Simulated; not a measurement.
## Axial (c/a) deformation path in SrAlGeH

Level of theory: DFT LDA, scalar-relativistic, plane waves, PAW. Cutoff 420 eV, Γ-centred 9×9×6 k-points, Gaussian smearing of 0.05 eV. No spin polarisation. Energies are free energies at this smearing, counted from the undisturbed cell; pressure is positive in compression.

Reference structure (as given, not relaxed at this level; it stands at -3.7 GPa, and it needn't be the usual structure):

```
Sr Al Ge H
1.0
     4.26579    0.00000    0.00000
    -2.13290    3.69428    0.00000
     0.00000    0.00000    4.96727
Sr Al Ge H
1 1 1 1
Direct
  0.33333 0.66667 0.00460
  0.00000 0.00000 0.45805
  0.66667 0.33333 0.56130
  0.00000 0.00000 0.10525
```

At fixed volume and fractional coordinates, lengths along (0.000, 0.000, 1.000) are scaled against those across it; ρ is that ratio over its starting value.

```csv
ρ,ΔE (meV/atom)
0.800,184.7
0.850,100.6
0.920,28.7
0.960,8.1
1.000,0.0
1.050,5.4
1.100,25.8
1.200,104.3
1.300,223.1
```

Problem. Predict the gap on the mesh (eV) at each point.

Solution.
| ρ | gap on the mesh (eV) |
| --- | --- |
| 0.800 | 0.04 |
| 0.850 | 0.34 |
| 0.920 | 0.47 |
| 0.960 | 0.50 |
| 1.000 | 0.58 |
| 1.050 | 0.71 |
| 1.100 | 0.62 |
| 1.200 | 0.25 |
| 1.300 | 0.00 |
Where the gap reads zero the k-mesh, chosen for the insulator, is on the coarse side.

Run times: 9 of the runs behind this (LDA single point; inputs of 4 atoms) took 8.6 to 11 s of wall time each (median 10 s), on one thread (processor not recorded). The program was a development build.
